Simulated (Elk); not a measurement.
## BaO under changes of volume

One of the cells (21.213 Å³/atom); the others are scaled copies at fixed shape and fractional positions:

```
CELL_PARAMETERS angstrom
0.00000 2.76821 2.76821
2.76821 0.00000 2.76821
2.76821 2.76821 0.00000
ATOMIC_POSITIONS crystal
Ba 0.00000 0.00000 0.00000
O 0.50000 0.50000 0.50000
```

```yaml
Program: Elk 11.2.3 (patched build)
Functional: PBE
Potentials_or_basis: APW+lo converged
rgkmax: 10
k_mesh: 8 × 8 × 8
Occupations: fermi-dirac, width 0.05 eV
Spin: no spin polarisation
```

| volume (Å³/atom) | energy over the lowest point (meV/atom) | gap on the mesh (eV) |
| --- | --- | --- |
| 19.549 | 52.86 | 1.73 |
| 19.965 | 32.68 | 1.82 |
| 20.381 | 17.87 | 1.90 |
| 21.213 | 1.98 | 2.04 |
| 21.629 | 0.00 | 2.10 |
| 22.045 | ? | ? |

Question: What does the run at 22.045 Å³/atom give?

Answer: Energy over the lowest point 1.53 meV/atom; gap on the mesh 2.16 eV.

Worked out: A Birch-Murnaghan fit of order 3 (a polynomial in V^(-2/3)) to the other rows has its minimum at 21.66 Å³/atom, just outside them, with B0 = V·E''(V) = 68 GPa and B' = 4.8. It gives 1.42 meV/atom at 22.045 Å³/atom, against the run's 1.53. A straight line through the other rows of the gap, of slope 3.64 eV per unit of ln V (its deformation potential), extrapolates to 2.18 eV, against the run's 2.16.

Energies are extrapolated to zero smearing.

Caveats: spin-orbit coupling is left out, which moves the levels of the heavy elements.

A mesh can miss the band edges.

Timing: 6 timed runs behind this (PBE equation of state; inputs of 2 atoms) took 30 to 34 s of wall time each (median 33 s), on 4 threads of Intel Xeon Platinum 8259CL (Skylake/Cascade Lake). Launch command: `OMP_NUM_THREADS=4 elk`. The hosts were shared, so the times are rough.
